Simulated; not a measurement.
## BiTeBr: course of a relaxation

Level of theory: DFT PBE, scalar-relativistic, plane waves, PAW. Settings: 420 eV cutoff, 9×9×4 k-mesh, Gaussian smearing of 0.02 eV, no spin polarisation.

What was changed: equal strain along all axes, cell held, atoms relaxed: -3.0 %.

Spin–orbit coupling is left out, which can shift energies with elements as heavy as these.

Input:

```yaml
crystal:
  lattice:
    - [4.2159024598, 0.0, 0.0]
    - [-2.1079512299, 3.6510786301, 0.0]
    - [0.0, 0.0, 7.0013023426]
  atoms:
    - { symbol: Bi, position: [0.0, 0.0, 0.0056826586] }
    - { symbol: Te, position: [0.3333333333, 0.6666666667, 0.2571450815] }
    - { symbol: Br, position: [0.6666666667, 0.3333333333, 0.7371722599] }
basis:
  ecutwfc: 420
kpoints:
  mp_grid: { grid: [9, 9, 4] }
hamiltonian:
  xc: pbe
scf:
  occupations: { method: gaussian, width: 0.02 }
output:
  forces: true
  stress: true
  eigenvalues: true
relax:
  adjacent_minimum: "off"
  f_tol: 0.008
  max_steps: 40
```

F is the free energy.

Steps:

```json
{"step": "1", "F − F(1) (eV)": "0.0000", "largest force component (eV/Å)": "0.279"}
{"step": "2", "F − F(1) (eV)": "0.0033", "largest force component (eV/Å)": "0.406"}
{"step": "3", "F − F(1) (eV)": "-0.0084", "largest force component (eV/Å)": "0.030"}
{"step": "4", "F − F(1) (eV)": "-0.0085", "largest force component (eV/Å)": "0.006"}
```

Relaxed structure:

```
CELL_PARAMETERS angstrom
4.21590 0.00000 0.00000
-2.10795 3.65108 0.00000
0.00000 0.00000 7.00130
ATOMIC_POSITIONS crystal
Bi 0.00000 0.00000 0.00606
Te 0.33333 0.66667 0.26259
Br 0.66667 0.33333 0.73136
```

Symmetry: P3m1, No. 156, trigonal system. Conventional cell: a = 4.216 Å, b = 4.216 Å, c = 7.001 Å, α = 90.00°, β = 90.00°, γ = 120.00°. Bi (site symmetry 3m) is surrounded by 3 Te at 3.02 Å and 3 Br at 3.10 Å. Around Te (site symmetry 3m) lie 3 Bi at 3.02 Å. Around Br (site symmetry 3m) lie 3 Bi at 3.10 Å.

The run converged. The run took roughly 50 core-seconds.